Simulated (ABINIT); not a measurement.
Runs of ABINIT 10.8.3 (patched build) on ZrO2. Symmetry: Fm-3m, No. 225, cubic system. The conventional cell has a = 5.090 Å, b = 5.090 Å, c = 5.090 Å, α = 90.00°, β = 90.00°, γ = 90.00°. Zr (site symmetry m-3m) is surrounded by 8 O at 2.20 Å. O (site symmetry -43m) is surrounded by 4 Zr at 2.20 Å. Measurements of this composition are mostly on another form, of space group No. 14.

| potentials or basis | cutoff (eV) | fine-grid cutoff | gap on the mesh (eV) | pressure (GPa) |
| --- | --- | --- | --- | --- |
| unnamed-code NC r2SCAN | 1524 | - | 3.93 | (b) |
| SG15 NC PBE v1.2 | 1361 | - | 3.99 | -0.6 |
| JTH PAW PBE v2.0 | 762 | 1360.57 eV | 3.93 | (c) |
| unnamed-code PAW PBE default generated set, frozen core | 517 | 1034.03 eV | 3.94 | -0.4 |
| PseudoDojo NC SR PBE v0.4.1 standard | 1361 | - | (a) | -1.1 |

Alike in all rows: task single point; level r2SCAN; no spin polarisation; cell as given; k mesh 9 × 9 × 9; smearing fermi-dirac 0.05 eV.

Question: Fill in the values left out.

Answer: (a) 3.85; (b) -0.3; (c) -1.2.

Caveats: an odd mesh through Γ misses points on the zone boundary, where band edges often lie; the potentials were made for another functional, which shifts forces and pressure (some runs); the PAW data sets were made with another functional, which shifts forces and pressure a little (some runs); the atomic spheres overlap (some runs); a meta-GGA on potentials with a model core is unreliable (some runs).

A k mesh can miss the band edges, and the runs leave out spin-orbit coupling on Zr.

Run times: 5 timed runs behind this (r2SCAN single point; inputs of 3 atoms) took 19 s to 2.1 min of wall time each (median 35 s), on 4 MPI ranks of AMD EPYC 9R45 (Zen 5). Launch command: `mpirun --bind-to none -np 4 abinit run.abi > log 2>&1`. The hosts were shared with other jobs, which can slow a run.
